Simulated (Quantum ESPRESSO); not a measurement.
A run of Quantum ESPRESSO 7.5:

The input pw.in:

```
&CONTROL
  calculation = 'scf'
  prefix = 'pwscf'
  outdir = './tmp'
  pseudo_dir = './pseudo'
  tprnfor = .true.
  tstress = .true.
  disk_io = 'nowf'
/
&SYSTEM
  ibrav = 0
  nat = 2
  ntyp = 2
  ecutwfc = 55
  ecutrho = 440
  nbnd = 28
  occupations = 'smearing'
  smearing = 'fd'
  degauss = 0.00367493
  nspin = 2
  starting_magnetization(1) = 0.0556
  starting_magnetization(2) = 0
/
&ELECTRONS
  conv_thr = 4d-10
  electron_maxstep = 120
  mixing_beta = 0.3
/
ATOMIC_SPECIES
Ni    58.6934 ni_pbe_v1.4.uspp.F.UPF
Pt   195.0840 pt_pbe_v1.4.uspp.F.UPF
CELL_PARAMETERS angstrom
   2.9494684200    0.0254096400   -0.1301493500
   0.0254096400    2.6564206200   -0.0342278600
  -0.1718547600   -0.0451959200    3.6061991000
ATOMIC_POSITIONS crystal
Ni     0.5074325900    0.4993551900    0.4906612300
Pt     0.9925674100    0.0006448100    0.0093387700
K_POINTS automatic
9 10 7 0 0 0
```

Potentials or basis: SSSP 1.3 efficiency PBE.

Command:

```bash
$ OMP_NUM_THREADS=1 pw.x -in pw.in > pw.out
```

Hardware: 1 thread of Intel(R) Xeon(R) Platinum 8559C (Emerald Rapids) (shared host).

Estimate the wall time of this run.

Run time: 8.1 min on 1 thread of Intel(R) Xeon(R) Platinum 8559C (Emerald Rapids), on a shared host, peak memory 0.5 GiB. Counts: scf iterations 21, k pools 1, bands 28, k points 316, g dense 29655.
